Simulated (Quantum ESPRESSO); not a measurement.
# NiO2 (R-3m) in Quantum ESPRESSO: further runs, part 2 of 2

Quantum ESPRESSO 7.5.

### 4 Single point, LDA, collinear spin, ferromagnetic start, 15.52 Å³/atom

pw.in reads:

```
&CONTROL
  calculation = 'scf'
  prefix = 'pwscf'
  outdir = './tmp'
  pseudo_dir = './pseudo'
  tstress = .true.
  disk_io = 'nowf'
/
&SYSTEM
  ibrav = 0
  nat = 3
  ntyp = 2
  ecutwfc = 45
  ecutrho = 360
  nbnd = 25
  occupations = 'smearing'
  smearing = 'fd'
  degauss = 0.00367493
  nspin = 2
  starting_magnetization(1) = 0.0556
  starting_magnetization(2) = 0
/
&ELECTRONS
  conv_thr = 6d-10
  electron_maxstep = 120
  mixing_beta = 0.3
/
ATOMIC_SPECIES
Ni    58.6934 ni_lda_v1.4.uspp.F.UPF
O     15.9990 o_lda_v1.2.uspp.F.UPF
CELL_PARAMETERS angstrom
   1.3927183529    0.8040863159    6.9274859982
  -1.3927183529    0.8040863159    6.9274859982
   0.0000000000   -1.6081726319    6.9274859982
ATOMIC_POSITIONS crystal
Ni     0.0000000000    0.0000000000    0.0000000000
O      0.3787890000    0.3787890000    0.3787890000
O      0.6212110000    0.6212110000    0.6212110000
K_POINTS automatic
9 9 9 0 0 0
```

Command:

```console
$ OMP_NUM_THREADS=1 mpirun -n 2 pw.x -nk 2 -in pw.in > pw.out
```

It took 1.9 min on 2 MPI ranks of AMD EPYC 9R45 (Zen 5), shared host; peak memory 0.48 GiB.

The run converged. Its results:

* Free energy: -5546.1713 eV
* Pressure: -4.9 GPa
* Band gap on the k mesh: 1.34 eV, indirect (least direct gap 1.48 eV)
* Net moment: 0.00 μB per cell
* Absolute moment: 0.00 μB per cell
* Valence electrons inside the program's atomic spheres: Ni 15.05; O 5.05

Caveat: an odd mesh through Γ misses points on the zone boundary, where band edges often lie.

### 5 Single point, LDA, collinear spin, ferromagnetic start, 15.83 Å³/atom

pw.in: that of step 4 with these lines changed.

```diff
@@ -31,5 +31,5 @@
 CELL_PARAMETERS angstrom
-   1.3927183529    0.8040863159    6.9274859982
-  -1.3927183529    0.8040863159    6.9274859982
-   0.0000000000   -1.6081726319    6.9274859982
+   1.4021288975    0.8095194964    6.9742947559
+  -1.4021288975    0.8095194964    6.9742947559
+   0.0000000000   -1.6190389928    6.9742947559
 ATOMIC_POSITIONS crystal
```

Command:

```console
$ OMP_NUM_THREADS=1 mpirun -n 2 pw.x -nk 2 -in pw.in > pw.out
```

It took 2.2 min on 2 MPI ranks of AMD EPYC 9R45 (Zen 5), shared host; peak memory 0.5 GiB.

The run converged. Its results:

```yaml
Free_energy: -5546.1357 eV
Pressure: -7.4 GPa
Band_gap_on_the_k_mesh: 1.31 eV, indirect (least direct gap 1.44 eV)
Net_moment: 0.00 μB per cell
Absolute_moment: 0.00 μB per cell
Valence_electrons_inside_the_program's_atomic_spheres: Ni 15.08; O 5.07
```

Caveat: an odd mesh through Γ misses points on the zone boundary, where band edges often lie.

### 6 Single point, LDA, collinear spin, ferromagnetic start, 16.15 Å³/atom

pw.in: that of step 5 with these lines changed.

```diff
@@ -31,5 +31,5 @@
 CELL_PARAMETERS angstrom
-   1.4021288975    0.8095194964    6.9742947559
-  -1.4021288975    0.8095194964    6.9742947559
-   0.0000000000   -1.6190389928    6.9742947559
+   1.4114147900    0.8148807089    7.0204834845
+  -1.4114147900    0.8148807089    7.0204834845
+   0.0000000000   -1.6297614178    7.0204834845
 ATOMIC_POSITIONS crystal
```

Potentials or basis: GBRV 1.5 LDA.

Command:

```console
$ OMP_NUM_THREADS=1 mpirun -n 2 pw.x -nk 2 -in pw.in > pw.out
```

Run time: 2.1 min. Hardware: 2 MPI ranks of AMD EPYC 9R45 (Zen 5), shared host; peak memory 0.56 GiB.

The run converged. Its results:

```
Free energy                                           : -5546.0867 eV
Pressure                                              : -9.5 GPa
Band gap on the k mesh                                : 1.27 eV, indirect (least direct gap 1.40 eV)
Net moment                                            : 0.00 μB per cell
Absolute moment                                       : 0.00 μB per cell
Valence electrons inside the program's atomic spheres : Ni 15.11; O 5.09
```

Caveat: an odd mesh through Γ misses points on the zone boundary, where band edges often lie.

### 7 Single point, LDA, collinear spin, ferromagnetic start, 16.47 Å³/atom

pw.in: that of step 6 with these lines changed.

```diff
@@ -31,5 +31,5 @@
 CELL_PARAMETERS angstrom
-   1.4114147900    0.8148807089    7.0204834845
-  -1.4114147900    0.8148807089    7.0204834845
-   0.0000000000   -1.6297614178    7.0204834845
+   1.4205800779    0.8201722904    7.0660723170
+  -1.4205800779    0.8201722904    7.0660723170
+   0.0000000000   -1.6403445807    7.0660723170
 ATOMIC_POSITIONS crystal
```

Command:

```console
$ OMP_NUM_THREADS=1 mpirun -n 2 pw.x -nk 2 -in pw.in > pw.out
```

Wall time 2 min (2 MPI ranks of AMD EPYC 9R45 (Zen 5), shared host); peak memory 0.56 GiB.

Results (log left out):

```
Free energy                                           : -5546.0256 eV
Pressure                                              : -11.4 GPa
Band gap on the k mesh                                : 1.24 eV, indirect (least direct gap 1.36 eV)
Net moment                                            : 0.00 μB per cell
Absolute moment                                       : 0.00 μB per cell
Valence electrons inside the program's atomic spheres : Ni 15.14; O 5.10
```

Caveat: an odd mesh through Γ misses points on the zone boundary, where band edges often lie.

### 8 Single point, LDA, collinear spin, ferromagnetic start, 16.78 Å³/atom

pw.in: that of step 7 with these lines changed.

```diff
@@ -31,5 +31,5 @@
 CELL_PARAMETERS angstrom
-   1.4205800779    0.8201722904    7.0660723170
-  -1.4205800779    0.8201722904    7.0660723170
-   0.0000000000   -1.6403445807    7.0660723170
+   1.4296286026    0.8253964585    7.1110803605
+  -1.4296286026    0.8253964585    7.1110803605
+   0.0000000000   -1.6507929171    7.1110803605
 ATOMIC_POSITIONS crystal
```

Command:

```console
$ OMP_NUM_THREADS=1 mpirun -n 2 pw.x -nk 2 -in pw.in > pw.out
```

Run time: 2.1 min. Hardware: 2 MPI ranks of AMD EPYC 9R45 (Zen 5), shared host; peak memory 0.58 GiB.

It converged, with:

```
Free energy                                           : -5545.9538 eV
Pressure                                              : -13.1 GPa
Band gap on the k mesh                                : 1.21 eV, indirect (least direct gap 1.33 eV)
Net moment                                            : 0.00 μB per cell
Absolute moment                                       : 0.00 μB per cell
Valence electrons inside the program's atomic spheres : Ni 15.17; O 5.12
```

Caveat: an odd mesh through Γ misses points on the zone boundary, where band edges often lie.

### 9 Equation of state, LDA, collinear spin, ferromagnetic start

Potentials or basis: GBRV 1.5 LDA.

This step only gathers the single runs of the series.

Results:

```
Equilibrium volume                        : 14.98 Å³/atom
Bulk modulus at fixed shape and positions : 148 GPa
Pressure derivative of the bulk modulus   : 4.6
```

Energy against volume, from the lowest point:
| volume (Å³/atom) | energy (meV/atom) |
| --- | --- |
| 14.882 | 0.00 |
| 15.199 | 1.07 |
| 15.516 | 7.83 |
| 15.832 | 19.69 |
| 16.149 | 36.05 |
| 16.466 | 56.41 |
| 16.782 | 80.33 |

Caveat: the cell was scaled at fixed shape and fractional positions, which overstates the stiffness of a crystal with free parameters, most of all of layers and chains.
